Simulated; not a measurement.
## Property card for TiGe$_{2}$

These are results of DFT PBEsol, scalar-relativistic, plane waves, PAW, not measurements.

Cutoff 420 eV; k points 10×10×10 on the computed 6-atom cell (Γ-centred); Gaussian smearing, width 0.10 eV; no spin polarisation.

The structure is relaxed at this level of theory with its symmetry kept. Whether it is the stable form of this composition wasn't checked.

Space group Fddd:1 (No. 70). a = 4.992 Å, b = 8.526 Å, c = 8.733 Å, α = 90.00°, β = 90.00°, γ = 90.00°
```
atom site symmetry x y z
  Ti    8b       222  0.7500  0.7500  0.7500
  Ge   16f       .2.  0.2500  0.5817  0.7500
```

- Space group: Fddd (No. 70)
- Volume per atom: 15.49 Å³
- Formation energy from the elements' standard states (uncorrected): -0.526 eV/atom
- Kohn–Sham band gap: none (metal)
- Density of states at the Fermi level: 2.11 states/eV per cell
- Löwdin character within 0.5 eV of the Fermi level: Ti 3d 69 %, Ge 4p 25 %
- Bader charges (e): Ti (2 in the cell) 1.12, Ge (4 in the cell) -0.56

Cost: 1 run of about 8.1 core-minutes, on Intel Xeon Processor @ 2.50GHz (Skylake/Cascade Lake) (shared hosts).